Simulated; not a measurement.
# LaN: the effect of functional

LaN:

```xyz
4
Lattice="4.4880 0.0000 0.0000 0.0000 4.4880 0.0000 0.0000 0.0000 3.7810" Properties=species:S:1:pos:R:3 pbc="T T T"
La    0.0000    2.2440    2.7923
La    2.2440    0.0000    0.9887
N     0.0000    0.0000    0.0000
N     2.2440    2.2440    0.0000
```

The cell comes from a database or a generator and needn't be the stable form of this composition.

The cell isn't the ideal one: volume scaled by 1.02.

Alike in all runs:

```yaml
Program: an electronic-structure code
Task: single point
Potentials_or_basis: built-in PAW
k_mesh: 6 × 6 × 7
Occupations: fermi-dirac, width 0.05 eV
Spin: no spin polarisation
```

| functional | cutoff | gap on the mesh (eV) | pressure (GPa) | largest force (eV/Å) |
| --- | --- | --- | --- | --- |
| r2SCAN | 500 eV (not typed: the program's choice for these potentials) | 2.00 | -3.1 | 0.21 |
| LDA | 420 eV (not typed: the program's choice for these potentials) | 1.57 | -8.5 | 0.46 |
| PBEsol | 420 eV (not typed: the program's choice for these potentials) | ? | ? | ? |

Problem. What does the run with functional PBEsol give?

Solution. gap on the mesh 1.59 eV; pressure -6.1 GPa; largest force 0.37 eV/Å.

Caveats: odd divisions of the mesh miss points on the zone boundary, where band edges often lie, so the gap on the mesh can be too wide; spin-orbit coupling is left out, which moves the levels of the heavy elements; the PAW data sets come from PBE, with cores solved anew for the run's functional, which leaves a small shift of forces and pressure; the magnetic or orbital state may not be the lowest (some runs).

A k mesh can miss the band edges.

Runs at the PBE level aren't shown here.

Wall time of the runs with 4 atoms in the input: PBEsol single point, 6 s; LDA single point, 6.5 s; r2SCAN single point, 12 s. They ran on one thread of Intel Xeon at 2.3 GHz. Launch command: `dft run input.yaml --threads 1 --pin off --max-ram 3584MiB --backend cpu --events-out ev --progress --plain --runs-dir out`. This isn't a like-for-like benchmark. The hosts were shared, so the times are rough. The program was a development build.
